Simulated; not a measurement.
**VRu (Pm-3m): electronic heat capacity from the density of states**

All numbers below come from DFT PBEsol, scalar-relativistic, plane waves, PAW.

Settings: cutoff 420 eV, Γ-centred mesh 14×14×14 on the computed 2-atom cell, Gaussian smearing of 0.10 eV; collinear spin from starting moments 0.3 0 μB.

Relaxed cell: Pm-3m, a = 2.971 Å, b = 2.971 Å, c = 2.971 Å, α = 90.00°, β = 90.00°, γ = 90.00°, 2 atoms in the primitive cell. Whether it is the stable form of this composition wasn't checked.

The density of states at the Fermi level is 3.125 states/eV in the cell of 2 atoms (1 formula unit; both spins, tetrahedra on a 21×21×21 mesh). The run ends with a moment of 0.30 μB a cell (largest on a site 0.27 μB), and the figure is for this state; a paramagnetic sample can have a quite different one.

Q: What Sommerfeld coefficient does this give?

A: Per formula unit N(E_F) = 3.125 states/eV. γ = (π²/3) k_B² N(E_F) N_A = 2.357 mJ/(mol K²) per state/eV, so γ = 7.4 mJ/(mol K²), a mole of formula units. This is the bare band result: a measured γ of the same phase and magnetic order is as a rule larger by a factor 1 + λ from phonons and spin fluctuations. N(E_F) at one energy is sensitive to the mesh where the density of states has sharp peaks.

Only this magnetic start was tried.

Run time: a run of the calculation behind this (2 atoms in its input, 2 SCF iterations) took 24 s of wall time on one thread of Arm Neoverse V2, with a peak memory of 0.4 GiB. Command: `dft run input.yaml --threads 1 --pin off --max-ram 2560MiB --backend cpu --events-out ev --progress --plain --runs-dir out`. The host was shared with other jobs. The program was a development build.
